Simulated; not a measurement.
PbAu2

Method: PBE, scalar-relativistic; no spin polarisation; PAW, 420 eV, Γ-centred 6×6×6 mesh, 0.05 eV Gaussian smearing; PAW files: the program's generated set soft_2.

```yaml
crystal:
  lattice:
    - [0.00000, 4.05537, 4.05537]
    - [4.05537, 0.00000, 4.05537]
    - [4.05537, 4.05537, 0.00000]
  atoms:
    - { symbol: Pb, position: [0.50000, 0.50000, 0.50000] }
    - { symbol: Pb, position: [0.75000, 0.75000, 0.75000] }
    - { symbol: Au, position: [0.12500, 0.12500, 0.12500] }
    - { symbol: Au, position: [0.62500, 0.12500, 0.12500] }
    - { symbol: Au, position: [0.12500, 0.12500, 0.62500] }
    - { symbol: Au, position: [0.12500, 0.62500, 0.12500] }
```

The chain of runs began from a cell as deposited in COD, expanded in volume.

The run above is the reference. The same cell was run again with other input settings; several of them aren't fit for production, so the rows show the settings' effect and aren't properties of the material.

| keys changed | outcome | ΔE (meV/atom) | P (GPa) | gap on the mesh (eV) | cell moment (μB) | largest force component (eV/Å) | SCF iterations | rough core-seconds | new warnings |
| --- | --- | --- | --- | --- | --- | --- | --- | --- | --- |
| none (reference) | converged | 0.0 | 0.1 | metal | – | 0.000 | – | – | – |
| scf.mixing.algorithm: "anderson"; scf.mixing.beta: 0.3; hamiltonian.hubbard: {"sites": [{"species": "Au", "l": "d", "u_eff": 6.0}], "double_counting": "fll"} | converged | – | 2.7 | metal | – | 0.000 | 10 | 16 | filled band counts differ across k points |
| basis.xc_grid: 2; kpoints.mp_grid.grid: [6, 6, 6] → [8, 8, 8] | converged | 2.7 | 0.2 | 0.10 | – | 0.000 | 6 | 16 | – |
| scf.occupations.width: 0.05 → null; scf.occupations.method: "gaussian" → "tetrahedron_uncorrected" | converged | 1.4 | 0.3 | metal | – | 0.000 | 6 | 7 | band table not solved further |
| scf.occupations.width: 0.05 → null; scf.occupations.method: "gaussian" → "tetrahedron" | converged | 1.2 | 0.3 | metal | – | 0.000 | 6 | 7 | band table not solved further; tetrahedron derivatives may miss energy slope |
| basis.xc_grid: 1; scf.occupations.width: 0.05 → 0.001 | converged | -0.1 | 0.0 | metal | – | 0.000 | 6 | 9 | – |
| scf.initial_density.chi_scale: 0.3 | converged | 0.0 | 0.1 | metal | – | 0.000 | 9 | 8 | – |
| scf.eigensolver.kind: "davidson" | converged | 0.0 | 0.1 | metal | – | 0.000 | 6 | 8 | – |

ΔE is the energy with the smearing extrapolated to zero. It is left out where the change alters the Hamiltonian or the spin treatment. The varied runs start from atomic densities (corrected by the program's trained start where that serves), with the default search for lower states unless a row changes it.

Question: What happens with these changes: hamiltonian.pseudopotentials: {"kind": "nc", "accuracy": "standard"}?

Answer: outcome converged, P (GPa) 1.1, gap on the mesh (eV) metal, largest force component (eV/Å) 0.000, SCF iterations 7, rough core-seconds 10, new warnings cutoff below recommended.

Question: What happens with these changes: basis.xc_grid: 2; basis.ecutwfc: 420 → "550 eV"?

Answer: outcome converged, ΔE (meV/atom) -1.2, P (GPa) 0.1, gap on the mesh (eV) metal, largest force component (eV/Å) 0.000, SCF iterations 6, rough core-seconds 12.

Changing scf.initial_density.chi_scale only steers the path to self-consistency, so the energy stays within 0.5 meV/atom.

Changing scf.eigensolver.kind only steers the path to self-consistency, so the energy stays within 0.5 meV/atom.

Other pseudopotential files need their own cutoff; where it is too low, pressure and moments show the cutoff and not the files.

Of the reference: For elements this heavy, spin–orbit coupling would shift levels and gaps; it isn't included here.

Hardware for the timed runs behind this: 4 threads of Arm Neoverse V2. The hosts were shared, and the program was a development build.
